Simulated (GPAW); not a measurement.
Runs of GPAW 26.7.0 on TlBi2. The structure is hexagonal, space group P6/mmm (No. 191). The conventional cell has a = 5.709 Å, b = 5.709 Å, c = 3.394 Å, α = 90.00°, β = 90.00°, γ = 120.00°. Bi (site symmetry -6m2) is surrounded by 5 Bi at 3.30 to 3.39 Å and 6 Tl at 3.71 Å. Around Tl (site symmetry 6/mmm) lie 2 Tl at 3.39 Å and 12 Bi at 3.71 Å. The cell is a database's computed one.

| level | potentials or basis | spin | k mesh | band points | spin axis theta (degrees) | spin axis phi (degrees) | soc after scf | eigensolver | pressure (GPa) |
| --- | --- | --- | --- | --- | --- | --- | --- | --- | --- |
| PBEsol | PAW data sets generated in the run's folder for this functional, pw | SOC, no magnetisation | 5 × 5 × 6 | 60 | 90 | 45 | second variation | - | (a) |
| revPBE | the program's PAW data sets (release 1.2.1) made for this functional, pw | off | 6 × 6 × 8 | 60 | - | - | - | - | 1.7 |
| BLYP | PAW data sets generated in the run's folder for this functional, pw | off | 6 × 6 × 8 | 100 | - | - | - | davidson | 4.3 |
| RPBE | the program's PAW data sets (release 1.2.1) made for this functional, pw | off | 6 × 6 × 8 | 80 | - | - | - | - | 2.2 |

Alike in all rows: task band structure; cell as given; cutoff (eV) 600; smearing fermi-dirac 0.05 eV.

Question: Fill in the values left out.

Answer: (a) -2.1.

Caveats: spin-orbit coupling was added after a scalar SCF, so levels and gaps hold it while energy, forces, pressure and moments don't (some runs).

Runs at the PBE level aren't shown here.

Wall times with 3 atoms in the input: PBEsol band structure, 2.1 min; revPBE band structure, 2.5 min; RPBE band structure, 3 min; BLYP band structure, 4.3 min. They ran on one thread of Arm Neoverse V1 or Arm Neoverse V2. The times give a sense of scale, and aren't a controlled comparison. The hosts were shared with other jobs, which can slow a run.
